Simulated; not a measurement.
**K2PtS2, a database entry at a rescaled volume**

```
K Pt S
1.0
     0.00000    0.00000    3.60930
     4.71019   -3.55904    1.80465
     4.71019    3.55904   -1.80465
K Pt S
2 1 2
Direct
  0.50000 0.69200 0.69200
  0.50000 0.30800 0.30800
  0.00000 0.00000 0.00000
  0.71600 0.78400 0.21600
  0.28400 0.21600 0.78400
```

The numbers come from plane-wave PAW DFT: r2SCAN, no spin polarisation, 500 eV, 8×8×8 Γ-centred k points, fermi-dirac occupations (width 0.1 eV). Nothing was relaxed.

(1) What do density and ELF say about some of the short contacts?

(2) What is the character of the valence top and the conduction bottom?

(3) What is the band gap?

(4) Is it stable against the elements?

(5) Give the Bader charges.

Origin: a database entry at a rescaled volume. Caveats: no spin-orbit coupling, which can shift this gap by tenths of an eV.

Results:

(1) Pt–S at 2.37 Å: least valence density 0.66 e/Å³ and ELF 0.43 there. K–S at 3.26 Å: least valence density 0.07 e/Å³ and ELF 0.03 there, a closed-shell (ionic or weak) contact. K–Pt at 3.42 Å: least valence density 0.07 e/Å³ and ELF 0.04 there. Both are smooth PAW fields, read partly inside the augmentation spheres.

(2) Within 0.7 eV of the edges, the states project mainly on S p (52 %) and Pt d (43 %) below the gap and on S p (44 %) and Pt d (36 %) above it.

(3) The gap is 1.50 eV, indirect (the least direct gap found is 2.20 eV).

(4) -1.12 eV an atom against the elements' usual phases (free molecules for gases, crystals otherwise, with no correction for O₂ or N₂), so it is bound against them; other compounds may still compete. Relaxing would lower it.

(5) Bader charges in e: K +0.80, Pt +0.06, S -0.83. In the mean K gives up most and S takes most.

Time and hardware: the run behind this (5 atoms in its input) took 1.9 min (wall time) on one thread (processor not recorded). The program was a development build.
